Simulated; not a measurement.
B2Ru under changes of volume

One of the cells (8.972 Å³/atom); the others are scaled copies at fixed shape and fractional positions:

```
Ru B
1.0
     2.86500    0.00000    0.00000
     0.00000    4.64500    0.00000
     0.00000    0.00000    4.04500
Ru B
2 4
Direct
  0.50000 0.50000 0.15080
  0.00000 0.00000 0.84920
  0.50000 0.69100 0.63900
  0.50000 0.30900 0.63900
  0.00000 0.19100 0.36100
  0.00000 0.80900 0.36100
```

```yaml
Program: an electronic-structure code
Functional: LDA
Potentials_or_basis: built-in PAW
Cutoff: "420 eV (not typed: the program's choice for these potentials)"
k_mesh: 9 × 6 × 7
Occupations: fermi-dirac, width 0.05 eV
Spin: no spin polarisation
```

```tsv
volume (Å³/atom)	energy over the lowest point (meV/atom)	pressure (GPa)	largest force (eV/Å)
8.433	6.87	10.0	0.512
8.613	0.00	2.4	0.495
8.792	?	?	?
8.972	9.59	-10.5	0.460
9.151	24.49	-16.0	0.591
9.331	45.25	-20.9	0.722
9.510	71.27	-25.4	0.843
```

**Question.** What does the run at 8.792 Å³/atom give?

**Answer.** Energy over the lowest point 1.18 meV/atom; pressure -4.4 GPa; largest force 0.477 eV/Å.

Worked out: A Birch-Murnaghan fit of order 3 (a polynomial in V^(-2/3)) to the other rows has its minimum at 8.67 Å³/atom with B0 = V·E''(V) = 333 GPa and B' = 4.1 at fixed shape and positions, which overstates the stiffness. It gives 1.18 meV/atom at 8.792 Å³/atom, against the run's 1.18, and -dE/dV = -4.4 GPa, against -4.4.

Energies are extrapolated to zero smearing.

Caveats: the PAW data sets come from PBE, with cores solved anew for the run's functional, which leaves a small shift of forces and pressure.

Time and hardware: 7 timed runs behind this (LDA single point; inputs of 6 atoms) needed 3.6 to 6.6 s of wall time each (median 4 s), on one thread of Intel Xeon at 2.3 GHz. Launch command: `dft run input.yaml --threads 1 --pin off --max-ram 3584MiB --backend cpu --events-out ev --progress --plain --runs-dir out`. The hosts were shared, so the times are rough. The program was a development build.
